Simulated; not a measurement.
## What DFT gives for Cs$_{2}$SiAs$_{2}$

```
Cs Si As
1.0
     0.00000    0.00000    6.41212
     7.20365   -3.78086    3.20606
     7.20365    3.78086   -3.20606
Cs Si As
4 2 4
Direct
  0.33560 0.01730 0.68850
  0.66440 0.98270 0.31150
  0.16440 0.68850 0.01730
  0.83560 0.31150 0.98270
  0.25000 0.50000 0.50000
  0.75000 0.50000 0.50000
  0.34580 0.74520 0.43680
  0.65420 0.25480 0.56320
  0.15420 0.43680 0.74520
  0.84580 0.56320 0.25480
```

The numbers come from plane-wave PAW DFT: PBE, no spin polarisation, 420 eV, 5×5×5 Γ-centred k points, fermi-dirac occupations (width 0.1 eV). Nothing was relaxed.

(1) How is the charge shared?

(2) What is the formation energy?

(3) Where is the largest force?

(4) Is the cell too large or too small?

(5) Is there a gap, and of what kind?

Origin: a database entry at a rescaled volume.

Results:

(1) Bader charges in e: Cs +0.71, Si +0.94, As -1.18. In the mean Si gives up most and As takes most.

(2) -0.47 eV an atom against the elements' usual phases (free molecules for gases, crystals otherwise, with no correction for O₂ or N₂), so it is bound against them; other compounds may still compete. Relaxing would lower it.

(3) The largest is on As7 (and as large on other atoms): 0.39 eV/Å, components (0.30, -0.25, 0.00). It makes 138° with the line to a nearest neighbour, Si5 at 2.38 Å, pointing away from it.

(4) The pressure is 1.6 GPa (compression positive), so with the atoms held at these fractions the cell would first expand.

(5) The gap is 1.13 eV, indirect (the least direct gap found is 1.54 eV).

Timing: the run behind this (10 atoms in its input) needed 3.2 min of wall time on one thread (processor not recorded). The program was a development build.
